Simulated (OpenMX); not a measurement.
# ZrSe2 (P-3m1) in OpenMX: a series of runs, part 2 of 2

OpenMX 3.8.5. Earlier steps stand in the parts before.

## 3. Band structure, PBE, non-collinear spin, zero start, spin-orbit coupling

The input, ZrSe2.dat:

```
System.CurrrentDirectory             ./
System.Name                          ZrSe2
DATA.PATH                            ./DFT_DATA13
level.of.stdout                      1
level.of.fileout                     0
Species.Number                       2
<Definition.of.Atomic.Species
  Zr  Zr7.0-s3p2d2           Zr_PBE13
  Se  Se7.0-s3p2d2           Se_PBE13
Definition.of.Atomic.Species>

Atoms.Number                         3
Atoms.SpeciesAndCoordinates.Unit     FRAC
<Atoms.SpeciesAndCoordinates
    1  Zr    0.0000000000    0.0000000000    0.0000000000   6.000  6.000     0.00    0.00    0.00    0.00  0  off
    2  Se    0.6666666667    0.3333333333    0.7500000000   3.000  3.000     0.00    0.00    0.00    0.00  0  off
    3  Se    0.3333333333    0.6666666667    0.2500000000   3.000  3.000     0.00    0.00    0.00    0.00  0  off
Atoms.SpeciesAndCoordinates>

Atoms.UnitVectors.Unit               Ang
<Atoms.UnitVectors
     3.7980000000    0.0000000000    0.0000000000
    -1.8990000000    3.2891644836    0.0000000000
     0.0000000000    0.0000000000    6.1920000000
Atoms.UnitVectors>

scf.XcType                           GGA-PBE
scf.SpinPolarization                 nc
scf.SpinOrbit.Coupling               on
scf.ElectronicTemperature            580.226
scf.energycutoff                     400.0
scf.maxIter                          100
scf.EigenvalueSolver                 band
scf.Kgrid                            7 7 5
scf.Mixing.Type                      rmm-diisk
scf.Init.Mixing.Weight               0.05
scf.Min.Mixing.Weight                0.001
scf.Max.Mixing.Weight                0.3
scf.Mixing.History                   25
scf.Mixing.StartPulay                8
scf.criterion                        1.0e-7
MD.Type                              nomd
Band.dispersion                      on
Band.Nkpath                          9
<Band.kpath
    9   0.000000  0.000000  0.000000    0.500000  0.000000  0.000000  G M
    5   0.500000  0.000000  0.000000    0.333333  0.333333  0.000000  M K
   10   0.333333  0.333333  0.000000    0.000000  0.000000  0.000000  K G
    5   0.000000  0.000000  0.000000    0.000000  0.000000  0.500000  G A
    9   0.000000  0.000000  0.500000    0.500000  0.000000  0.500000  A L
    5   0.500000  0.000000  0.500000    0.333333  0.333333  0.500000  L H
   10   0.333333  0.333333  0.500000    0.000000  0.000000  0.500000  H A
    5   0.500000  0.000000  0.500000    0.500000  0.000000  0.000000  L M
    5   0.333333  0.333333  0.000000    0.333333  0.333333  0.500000  K H
Band.kpath>
```

Potentials or basis: OpenMX 2013 PBE set, Zr7.0-s3p2d2, Se7.0-s3p2d2, grid cutoff 400 Ry.

Run with:

```console
$ openmx ZrSe2.dat -nt 1 > ZrSe2.std
```

ZrSe2.out:

```text
Required cutoff energy (Ryd) for 3D-grids = 400.0000
      Used cutoff energy (Ryd) for 3D-grids = 408.7435, 408.7435, 405.4737
  Num. of grids of a-, b-, and c-axes = 40, 40, 75

  Num.Grid1.    40
  Num.Grid2.    40
  Num.Grid3.    75

  Cell_Volume =    521.997000537409 (Bohr^3)
  GridVol     =      0.004349975004 (Bohr^3)
  Cell vectors (bohr) of the grid cell (gtv)
    gtv_a =  0.179429482616,  0.000000000000,  0.000000000000
    gtv_b = -0.089714741308,  0.155390490134,  0.000000000000
    gtv_c =  0.000000000000,  0.000000000000,  0.156015777617
    |gtv_a| =  0.179429482616
    |gtv_b| =  0.179429482617
    |gtv_c| =  0.156015777617

***********************************************************

***********************************************************
                  SCF history at MD= 1
***********************************************************

   SCF=   1  NormRD=  1.000000000000  Uele= -17.215216735822
   SCF=   2  NormRD=  1.559697065330  Uele= -17.276834548888
   SCF=   3  NormRD=  1.513629788278  Uele= -17.285673317282
   SCF=   4  NormRD=  0.776798400611  Uele= -17.435051493264
   SCF=   5  NormRD=  0.465597407236  Uele= -17.484021544619
   SCF=   6  NormRD=  0.324060931611  Uele= -17.480356842861
   SCF=   7  NormRD=  0.230163637900  Uele= -17.473881191675
   SCF=   8  NormRD=  0.095226541267  Uele= -17.469137554727
   SCF=   9  NormRD=  0.009471788896  Uele= -17.461326666081
   SCF=  10  NormRD=  0.013597551638  Uele= -17.451569179292
   SCF=  11  NormRD=  0.000970485990  Uele= -17.456423754949
   SCF=  12  NormRD=  0.000079611734  Uele= -17.456274024339
   SCF=  13  NormRD=  0.000008873454  Uele= -17.456227617813
   SCF=  14  NormRD=  0.000000786478  Uele= -17.456228489451
   SCF=  15  NormRD=  0.000000148154  Uele= -17.456229119755
   SCF=  16  NormRD=  0.000000041359  Uele= -17.456229084404

***********************************************************
        Total energy (Hartree) at MD = 1
***********************************************************

  Uele.        -17.456229084404

  Ukin.         20.699492117439
  UH0.        -684.103363122737
  UH1.           0.015066115435
  Una.         -36.565764931211
  Unl.          12.420481372444
  Uxc0.         -6.619058507448
  Uxc1.         -6.619058484516
  Ucore.       632.239620332873
  Uhub.          0.000000000000
  Ucs.           0.000000000000
  Uzs.           0.000000000000
  Uzo.           0.000000000000
  Uef.           0.000000000000
  UvdW           0.000000000000
  Utot.        -68.532585107721

  Note:
[... 19 lines left out ...]
  (see also PRB 72, 045121(2005) for the energy contributions)

  Chemical potential (Hartree)      -0.191575875093

***********************************************************
           Eigenvalues (Hartree) of SCF KS-eq.
***********************************************************

   Chemical Potential (Hatree) =  -0.19157587509284
   Number of States            =  24.00000000000005
   Eigenvalues

   kloop=0
   k1=  -0.42857 k2=  -0.42857 k3=  -0.40000

    1   -2.01915767497448
    2   -2.01915767497447
    3   -1.25766593684776
    4   -1.25766593682599
    5   -1.19532786623065
    6   -1.19532786621612
[... 69 lines left out ...]
   35    0.04687771959140
   36    0.04687771959285
   [... 78 higher levels ...]

   [... 120 further k-points ...]

   kloop=122
   k1=   0.00000 k2=  -0.00000 k3=   0.00000

    1   -2.01968970682615
    2   -2.01968970682614
    3   -1.25589482655797
    4   -1.25589482655796
    5   -1.19293765678542
    6   -1.19293765678542
[... 28 lines left out ...]
   35   -0.00580841266795
   36   -0.00580841266767
   [... 78 higher levels ...]

   [... 121 further k-points ...]

   kloop=244
   k1=   0.42857 k2=   0.42857 k3=   0.40000

    1   -2.01915767495651
    2   -2.01915767495650
    3   -1.25766593672359
    4   -1.25766593670181
    5   -1.19532786625171
    6   -1.19532786623716
[... 28 lines left out ...]
   35    0.02659377594472
   36    0.02659377594928
   [... 78 higher levels ...]

***********************************************************
                   Mulliken populations
***********************************************************

   Total spin moment (muB)   0.000000000   Angles (Deg) 176.518376090  -22.482763075

               Up       Down      Sum      Diff        theta      phi
    1   Zr   5.61858  5.61858  11.23716   0.00000    89.99999  -29.99705
    2   Se   3.19071  3.19071   6.38142   0.00000    90.00008  149.55528
    3   Se   3.19071  3.19071   6.38142   0.00000    90.00007  150.45061

 Sum of MulP: up   =    12.00000 down          =    12.00000
              total=    24.00000 ideal(neutral)=    24.00000

  Decomposed Mulliken populations

    1   Zr          Up spin      Down spin     Sum           Diff           Angles(Deg)
            multiple
  s           0    0.997560683  0.997560679   1.995121362   0.000000003    90.0004  -30.1908
   sum over m      0.997560683  0.997560679   1.995121362   0.000000003
  s           1    0.181433065  0.181431604   0.362864670   0.000001461    90.0000  -30.0006
   sum over m      0.181433065  0.181431604   0.362864670   0.000001461
  s           2    0.000498268  0.000498196   0.000996464   0.000000072    90.0000  150.0251
   sum over m      0.000498268  0.000498196   0.000996464   0.000000072
   sum over m+mul  1.179492015  1.179490480   2.358982495   0.000001536
  px          0    0.993796636  0.993796107   1.987592743   0.000000529    90.0000  -36.6098
  py          0    0.993810812  0.993810745   1.987621556   0.000000067    90.0000   83.8422
  pz          0    0.993978504  0.993978404   1.987956908   0.000000100    90.0000  149.9711
   sum over m      2.981585952  2.981585256   5.963171208   0.000000696
  px          1    0.099533073  0.098353921   0.197886994   0.001179152    90.0000  -89.9728
  py          1    0.099579941  0.098400908   0.197980849   0.001179032    90.0000   90.0171
  pz          1    0.103434562  0.103434520   0.206869082   0.000000042    89.9999  -29.3837
[... 66 lines left out ...]
  d3z^2-r^2   0    0.013027455  0.013027350   0.026054806   0.000000105    90.0000  -29.8193
  dx^2-y^2    0    0.009138787  0.008896448   0.018035235   0.000242338    90.0000   89.9938
  dxy         0    0.009151414  0.008909125   0.018060539   0.000242289    90.0000  269.9739
  dxz         0    0.011309207  0.011109919   0.022419126   0.000199288    90.0000   90.0310
  dyz         0    0.011303032  0.011103815   0.022406848   0.000199217    90.0000  269.9953
   sum over m      0.053929895  0.053046657   0.106976553   0.000883238
  d3z^2-r^2   1   -0.000197789 -0.000197832  -0.000395621   0.000000043    90.0000  -30.0586
  dx^2-y^2    1   -0.002165185 -0.002268705  -0.004433890   0.000103520    90.0000  269.9418
  dxy         1   -0.002161061 -0.002264602  -0.004425663   0.000103541    90.0000   89.9619
  dxz         1    0.001604973  0.001397264   0.003002237   0.000207709    89.9999  269.9267
  dyz         1    0.001608919  0.001401007   0.003009926   0.000207912    90.0001   90.0240
   sum over m     -0.001310144 -0.001932868  -0.003243011   0.000622724
   sum over m+mul  0.052619752  0.051113790   0.103733541   0.001505962

***********************************************************
                     Orbital moments
***********************************************************

   Total Orbital Moment (muB)   0.000000000   Angles  (Deg) 179.557520886  153.985817119

          Orbital moment (muB)   theta (Deg)  phi (Deg)
    1   Zr   0.00000             2.63878  -25.61218
    2   Se   0.00000            90.00202   60.00002
    3   Se   0.00000            90.00200  239.99997

  Decomposed Orbital Moments

    1   Zr         Orbital Moment(muB)    Angles (Deg)
            multiple
  s           0    0.000000000           90.0000    0.0000
   sum over m      0.000000000           90.0000    0.0000
  s           1    0.000000000           90.0000    0.0000
   sum over m      0.000000000           90.0000    0.0000
  s           2    0.000000000           90.0000    0.0000
   sum over m      0.000000000           90.0000    0.0000
  px          0    0.000000000           90.0000    0.0000
  py          0    0.000000000           90.0000    0.0000
  pz          0    0.000000000           90.0000    0.0000
   sum over m      0.000000000           90.0000    0.0000
  px          1    0.000000000          178.6031    0.0000
  py          1    0.000000000          172.7073    0.0000
  pz          1    0.000000000           90.0000    0.0000
   sum over m      0.000000000          172.5772  169.2026
[... 57 lines left out ...]
   sum over m      0.000000000           89.9344  239.9997
  d3z^2-r^2   0    0.000000002           90.0000   60.0000
  dx^2-y^2    0    0.000000000           89.9941  167.8030
  dxy         0    0.000000000           89.9944    9.8308
  dxz         0    0.000000002           89.9996   87.8020
  dyz         0    0.000000001           89.9993    0.7023
   sum over m      0.000000005           89.9995   60.0000
  d3z^2-r^2   1    0.000000003           90.0000  240.0000
  dx^2-y^2    1    0.000000001           90.0010  238.9437
  dxy         1    0.000000001           90.0011  241.0792
  dxz         1    0.000000004           90.0001  260.2180
  dyz         1    0.000000003           90.0001  208.0718
   sum over m      0.000000012           90.0003  240.0000

***********************************************************
       xyz-coordinates (Ang) and forces (Hartree/Bohr)
***********************************************************

<coordinates.forces
  3
    1    Zr     0.00000   0.00000   0.00000   0.000000000046  0.000000000002 -0.000000000000
    2    Se     1.89900   1.09639   4.64400  -0.000064112059  0.000070154584 -0.012253750986
    3    Se    -0.00000   2.19278   1.54800   0.000064112010 -0.000070154593  0.012253750986
coordinates.forces>

***********************************************************
       Fractional coordinates of the final structure
***********************************************************

     1     Zr     0.00000000000000   0.00000000000000   0.00000000000000
     2     Se     0.66666666670000   0.33333333330000   0.75000000000000
     3     Se     0.33333333330000   0.66666666670000   0.25000000000000
```

Results:

* Free energy: -1864.8686 eV
* Largest force: 0.630 eV/Å
* Band gap on the k mesh: 0.14 eV, indirect (least direct gap 0.76 eV)
* Band gap along the path: 0.10 eV, indirect (least direct gap 0.76 eV)
* Net moment: 0.00 μB per cell
* Mulliken charges: Zr +0.76; Se -0.38 e

Forces in eV/Å, atoms in the order of the input:
```
Zr   0.000  0.000  0.000
Se  -0.003  0.004 -0.630
Se   0.003 -0.004  0.630
```

Levels at the corners of the path, in eV from the valence-band top:
| point | band 22 | band 23 | band 24 | band 25 | band 26 | band 27 |
| --- | --- | --- | --- | --- | --- | --- |
| Γ | -0.05 | 0.00 | 0.00 | 0.76 | 0.76 | 0.77 |
| M | -2.35 | -1.55 | -1.55 | 0.29 | 0.29 | 2.22 |
| K | -2.53 | -1.98 | -1.98 | 1.44 | 1.44 | 2.30 |
| Γ | -0.05 | 0.00 | 0.00 | 0.76 | 0.76 | 0.77 |
| A | -0.53 | -0.23 | -0.23 | 0.73 | 0.73 | 0.74 |
| L | -1.38 | -1.06 | -1.06 | 0.10 | 0.10 | 2.22 |
| H | -2.24 | -2.20 | -2.20 | 1.50 | 1.50 | 1.92 |
| A|L | -0.53 | -0.23 | -0.23 | 0.73 | 0.73 | 0.74 |
| M|K | -2.35 | -1.55 | -1.55 | 0.29 | 0.29 | 2.22 |
| H | -2.24 | -2.20 | -2.20 | 1.50 | 1.50 | 1.92 |

Caveat: Mulliken charges move with the basis; total energies with and without spin-orbit coupling shouldn't be compared in this program; the basis of atomic orbitals isn't converged, which shifts pressures, moduli and gaps.

## 4. The reference run

An earlier run on the cell as given: functional PBE; potentials or basis OpenMX 2013 PBE set, Zr7.0-s3p2d2, Se7.0-s3p2d2, fixed grid of 40 × 40 × 75 points; k mesh 9 × 9 × 5; occupations fermi-dirac, width 0.05 eV; no spin polarisation.

* Largest force: 0.628 eV/Å
* Band gap on the k mesh: 0.27 eV, indirect (least direct gap 0.90 eV)
* Mulliken charges: Zr +0.76; Se -0.38 e

## 5. How close it comes

Step 2. Measured gap of ZrSe2: 1.2 eV (indirect; quoted in “Stress-Tuned Optical Transitions in Layered 1T-MX2 (M= Hf, Zr, Sn; X= S, Se) Crystals”, 2022, arxiv:2210.12074). This calculation gives 0.24 eV (-0.96 eV). Spin-orbit coupling on Se, Zr is left out. The value is that of PBE in an atomic basis (OpenMX 2013 PBE set, Zr7.0-s3p2d2, Se7.0-s3p2d2, grid cutoff 400 Ry), whose error adds to the functional's,, without temperature or zero-point motion. Semilocal functionals fall short of measured gaps as a rule.

Step 3. Measured gap of ZrSe2: 1.2 eV (indirect; quoted in “Stress-Tuned Optical Transitions in Layered 1T-MX2 (M= Hf, Zr, Sn; X= S, Se) Crystals”, 2022, arxiv:2210.12074). This calculation gives 0.10 eV (-1.10 eV). So large a miss can be the level of theory's own, or it may mean another phase, state or a wrong row. The value is that of PBE in an atomic basis (OpenMX 2013 PBE set, Zr7.0-s3p2d2, Se7.0-s3p2d2, grid cutoff 400 Ry), whose error adds to the functional's,, without temperature or zero-point motion. Semilocal functionals fall short of measured gaps as a rule.
